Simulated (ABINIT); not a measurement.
# Al (Fm-3m) in ABINIT: notebook, part 2 of 2

ABINIT 10.8.3 (patched build). Earlier steps stand in the parts before.

### 5 Equation of state, revPBE+D3(BJ)

run.abi reads:

```
ndtset 7
getwfk -1
scalecart1 3*0.9795861087
scalecart2 3*0.9864848297
scalecart3 3*0.9932883884
scalecart4 3*1.0000000000
scalecart5 3*1.0066227096
scalecart6 3*1.0131594038
scalecart7 3*1.0196128224

pp_dirpath "./"
pseudos "Al.GGA_PBE-JTH.xml"

acell 3*1.0 Angstrom
rprim
     0.0000000000     2.0248050000     2.0248050000
     2.0248050000     0.0000000000     2.0248050000
     2.0248050000     2.0248050000     0.0000000000
ntypat 1
znucl 13
natom 1
typat 1
xred
     0.0000000000     0.0000000000     0.0000000000

ecut 20.0
pawecutdg 40.0

kptopt 1
ngkpt 11 11 11
nshiftk 1
shiftk 0.0 0.0 0.0

ixc 14
vdw_xc 7

nband 6
occopt 3
tsmear 0.05 eV

nstep 100
tolvrs 1.0e-9

iomode 3
prtwf 1
prtden 0
prteig 0
prtebands 0
enunit 1
```

Potentials or basis: JTH PAW PBE v2.0.

Started as:

```console
abinit run.abi > log 2>&1
```

run.abo:

```text
.Version 10.8.3 of ABINIT
 DATASET    1 : space group Fm -3 m (#225); Bravais cF (face-center cubic)
================================================================================
 Values of the parameters that define the memory need for DATASET  1.
     intxc =       0    ionmov =       0      iscf =      17    lmnmax =       8
     lnmax =       4     mgfft =      24  mpssoang =       2    mqgrid =    3001
     natom =       1  nloc_mem =       2    nspden =       1   nspinor =       1
    nsppol =       1      nsym =      48    n1xccc =       1    ntypat =       1
    occopt =       3   xclevel =       2
       mpw =         462          nfft =       13824          nkpt =          56
 PAW method is used; the additional fine FFT grid is defined by:
   mgfftf=        32    nfftf =     32768
================================================================================
================================================================================
[... 71 lines left out ...]
 DATASET    7 : space group Fm -3 m (#225); Bravais cF (face-center cubic)
================================================================================
 Values of the parameters that define the memory need for DATASET  7.
     intxc =       0    ionmov =       0      iscf =      17    lmnmax =       8
     lnmax =       4     mgfft =      24  mpssoang =       2    mqgrid =    3001
     natom =       1  nloc_mem =       2    nspden =       1   nspinor =       1
    nsppol =       1      nsym =      48    n1xccc =       1    ntypat =       1
    occopt =       3   xclevel =       2
       mpw =         532          nfft =       13824          nkpt =          56
 PAW method is used; the additional fine FFT grid is defined by:
   mgfftf=        32    nfftf =     32768
================================================================================
================================================================================

--------------------------------------------------------------------------------
------------- Echo of variables that govern the present computation ------------
--------------------------------------------------------------------------------
 -outvars: echo values of preprocessed input variables --------
            acell      1.8897261259E+00  1.8897261259E+00  1.8897261259E+00 Bohr
              amu      2.69815390E+01
             ecut      2.00000000E+01 Hartree
           enunit           1
           getwfk          -1
                       outvar_i_n : Printing only first  50 k-points.
              ixc          14
           jdtset        1    2    3    4    5    6    7
                       outvar_i_n : Printing only first  50 k-points.
         kptrlatt       11    0    0      0   11    0      0    0   11
          kptrlen1     5.83085676E+01
          kptrlen2     5.87192048E+01
          kptrlen3     5.91241777E+01
          kptrlen4     5.95236775E+01
          kptrlen5     5.99178855E+01
          kptrlen6     6.03069736E+01
          kptrlen7     6.06911048E+01
            natom           1
            nband           6
           ndtset           7
            ngfft          24      24      24
          ngfftdg          32      32      32
             nkpt          56
            nstep         100
             nsym          48
           ntypat           1
                       prtocc : prtvol=0, do not print more k-points.
           occopt           3
        pawecutdg      4.00000000E+01 Hartree
         pawxcdev           0
           prtden           0
        prtebands           0
           prteig           0
            rprim1     0.0000000000E+00  1.9834708508E+00  1.9834708508E+00
                       1.9834708508E+00  0.0000000000E+00  1.9834708508E+00
                       1.9834708508E+00  1.9834708508E+00  0.0000000000E+00
            rprim2     0.0000000000E+00  1.9974394156E+00  1.9974394156E+00
                       1.9974394156E+00  0.0000000000E+00  1.9974394156E+00
                       1.9974394156E+00  1.9974394156E+00  0.0000000000E+00
            rprim3     0.0000000000E+00  2.0112152953E+00  2.0112152953E+00
                       2.0112152953E+00  0.0000000000E+00  2.0112152953E+00
                       2.0112152953E+00  2.0112152953E+00  0.0000000000E+00
            rprim4     0.0000000000E+00  2.0248050000E+00  2.0248050000E+00
                       2.0248050000E+00  0.0000000000E+00  2.0248050000E+00
                       2.0248050000E+00  2.0248050000E+00  0.0000000000E+00
            rprim5     0.0000000000E+00  2.0382146955E+00  2.0382146955E+00
                       2.0382146955E+00  0.0000000000E+00  2.0382146955E+00
                       2.0382146955E+00  2.0382146955E+00  0.0000000000E+00
            rprim6     0.0000000000E+00  2.0514502266E+00  2.0514502266E+00
                       2.0514502266E+00  0.0000000000E+00  2.0514502266E+00
                       2.0514502266E+00  2.0514502266E+00  0.0000000000E+00
            rprim7     0.0000000000E+00  2.0645171409E+00  2.0645171409E+00
                       2.0645171409E+00  0.0000000000E+00  2.0645171409E+00
                       2.0645171409E+00  2.0645171409E+00  0.0000000000E+00
          spgroup         225
           tolvrs      1.00000000E-09
           tsmear      1.83746611E-03 Hartree
            typat      1
           useylm           1
           vdw_xc           7
                       outvars : Printing only first  50 k-points.
            znucl       13.00000

================================================================================

 chkinp: Checking input parameters for consistency, jdtset=   1.

 chkinp: Checking input parameters for consistency, jdtset=   2.
[... 46 lines left out ...]
 getcut: wavevector=  0.0000  0.0000  0.0000  ngfft=  32  32  32
         ecut(hartree)=     40.000   => boxcut(ratio)=   2.12039

--- Pseudopotential description ------------------------------------------------
- pspini: atom type   1  psp file is ./Al.GGA_PBE-JTH.xml
 Pseudopotential format is: paw10
 basis_size (lnmax)=  4 (lmn_size=  8), orbitals=   0   0   1   1
 Spheres core radius: rc_sph= 1.90363307
 Shapefunction is SIN type: shapef(r)=[sin(pi*r/rshp)/(pi*r/rshp)]**2
 Radius for shape functions =  1.60786206
 Compensation charge density is not taken into account in XC energy/potential

  -1.09563711E+01                                ecore*ucvol(ha*bohr**3)
--------------------------------------------------------------------------------

================================================================================

--- !BeginCycle
iteration_state: {dtset: 1, }
solver: {iscf: 17, nstep: 100, nline: 4, wfoptalg: 10, }
tolerances: {tolvrs: 1.00E-09, }
...
[... 1154 lines left out ...]
-Cartesian components of stress tensor (GPa)         [Pressure= -9.4423E+00 GPa]
- sigma(1 1)=  9.44231194E+00  sigma(3 2)=  0.00000000E+00
- sigma(2 2)=  9.44231194E+00  sigma(3 1)=  0.00000000E+00
- sigma(3 3)=  9.44231194E+00  sigma(2 1)=  0.00000000E+00

== END DATASET(S) ==============================================================
================================================================================

 -outvars: echo values of variables after computation  --------
            acell      1.8897261259E+00  1.8897261259E+00  1.8897261259E+00 Bohr
           etotal1    -2.1149287703E+00
           etotal2    -2.1147589404E+00
           etotal3    -2.1144620129E+00
           etotal4    -2.1140511644E+00
           etotal5    -2.1135391657E+00
           etotal6    -2.1129370661E+00
           etotal7    -2.1122559638E+00
            fcart1    -0.0000000000E+00 -0.0000000000E+00 -0.0000000000E+00
            fcart2    -0.0000000000E+00 -0.0000000000E+00 -0.0000000000E+00
            fcart3    -0.0000000000E+00 -0.0000000000E+00 -0.0000000000E+00
            fcart4    -0.0000000000E+00 -0.0000000000E+00 -0.0000000000E+00
            fcart5    -0.0000000000E+00 -0.0000000000E+00 -0.0000000000E+00
            fcart6    -0.0000000000E+00 -0.0000000000E+00 -0.0000000000E+00
            fcart7    -0.0000000000E+00 -0.0000000000E+00 -0.0000000000E+00
            rprim1     0.0000000000E+00  1.9834708508E+00  1.9834708508E+00
                       1.9834708508E+00  0.0000000000E+00  1.9834708508E+00
                       1.9834708508E+00  1.9834708508E+00  0.0000000000E+00
[... 17 lines left out ...]
                       2.0645171409E+00  2.0645171409E+00  0.0000000000E+00
           strten1     4.6482632454E-05  4.6482632454E-05  4.6482632454E-05
                       0.0000000000E+00  0.0000000000E+00  0.0000000000E+00
           strten2     1.0651695035E-04  1.0651695035E-04  1.0651695035E-04
                       0.0000000000E+00  0.0000000000E+00  0.0000000000E+00
           strten3     1.6013134181E-04  1.6013134181E-04  1.6013134181E-04
                       0.0000000000E+00  0.0000000000E+00  0.0000000000E+00
           strten4     2.0788092620E-04  2.0788092620E-04  2.0788092620E-04
                       0.0000000000E+00  0.0000000000E+00  0.0000000000E+00
           strten5     2.5028083380E-04  2.5028083380E-04  2.5028083380E-04
                       0.0000000000E+00  0.0000000000E+00  0.0000000000E+00
           strten6     2.8781639913E-04  2.8781639913E-04  2.8781639913E-04
                       0.0000000000E+00  0.0000000000E+00  0.0000000000E+00
           strten7     3.2093765958E-04  3.2093765958E-04  3.2093765958E-04
                       0.0000000000E+00  0.0000000000E+00  0.0000000000E+00
 Calculation completed.
```

Results:

| Property | Result |
| --- | --- |
| Equilibrium volume | 15.38 Å³/atom (rough: see the caveat) |
| Bulk modulus | 95 GPa (rough) |

Energy against volume, from the lowest point:
| volume (Å³/atom) | energy (meV/atom) |
| --- | --- |
| 15.607 | 0.00 |
| 15.939 | 4.62 |
| 16.271 | 12.70 |
| 16.603 | 23.88 |
| 16.935 | 37.81 |
| 17.267 | 54.20 |
| 17.599 | 72.73 |

Caveat: pressures at fixed basis lie under the slope of the energies; the minimum lies near or beyond the end of the volumes run; the PAW data sets were made with another functional, which shifts forces and pressure a little.

### 6 For comparison

An earlier run on the cell as given: functional PBE; potentials or basis JTH PAW PBE v2.0; cutoff 544 eV; k mesh 11 × 11 × 11; occupations fermi-dirac, width 0.05 eV; no spin polarisation.

* Pressure: -0.6 GPa
* Band gap on the k mesh: none (metal or under the smearing width)
* Valence electrons inside the program's atomic spheres: Al 0.73 (radii [1.0074] Å)

### 7 Overview

| task | level | potentials or basis | cutoff (eV) | fine-grid cutoff | V0 of scaled cells (Å³/atom) | B0 (GPa) |
| --- | --- | --- | --- | --- | --- | --- |
| equation of state | LDA | JTH PAW LDA v2.0 | 707 | 1306.15 eV | 15.81 | 86 |
| equation of state | r2SCAN | PseudoDojo NC SR PBE v0.4.1 standard | 653 | - | - | - |
| equation of state | PBE | JTH PAW PBE v2.0 | 544 | 1088.46 eV | 16.49 | 79 |
| equation of state | revPBE+D3(BJ) | JTH PAW PBE v2.0 | 544 | 1088.46 eV | - | - |
| single point | PBE | JTH PAW PBE v2.0 | 544 | 1088.46 eV | - | - |

Alike in all rows: no spin polarisation; cell as given; k mesh 11 × 11 × 11; smearing fermi-dirac 0.05 eV.

Caveats: pressures at fixed basis lie under the slope of the energies (some runs); a meta-GGA on potentials with a model core is unreliable (some runs); the potentials were made for another functional, which shifts forces and pressure (some runs); the fit is rough or its minimum lies at the end of the range (some runs); the minimum lies near or beyond the end of the volumes run (some runs); the PAW data sets were made with another functional, which shifts forces and pressure a little (some runs).

Total energies depend on the potentials used, so only differences within one code and one set of settings carry meaning.

### 8 Against experiment

Step 2. Against the measured bulk modulus of Al, 76.9 GPa (quoted in “The interpretation of polycrystalline coherent inelastic neutron scattering from aluminium”, 2013, pmc:3831299), the calculated 86 GPa is off by +11.6 %. The fit is for a static lattice scaled at fixed shape and fixed fractional positions. The cell as given is a measured one (16.60 Å³/atom); LDA puts the equilibrium volume -4.8 % from it, thermal expansion not counted.

Step 4. Against the measured bulk modulus of Al, 76.9 GPa (quoted in “The interpretation of polycrystalline coherent inelastic neutron scattering from aluminium”, 2013, pmc:3831299), the calculated 79 GPa is off by +3.4 %. The fit is for a static lattice scaled at fixed shape and fixed fractional positions. The cell as given is a measured one (16.60 Å³/atom); PBE puts the equilibrium volume -0.7 % from it, thermal expansion not counted.
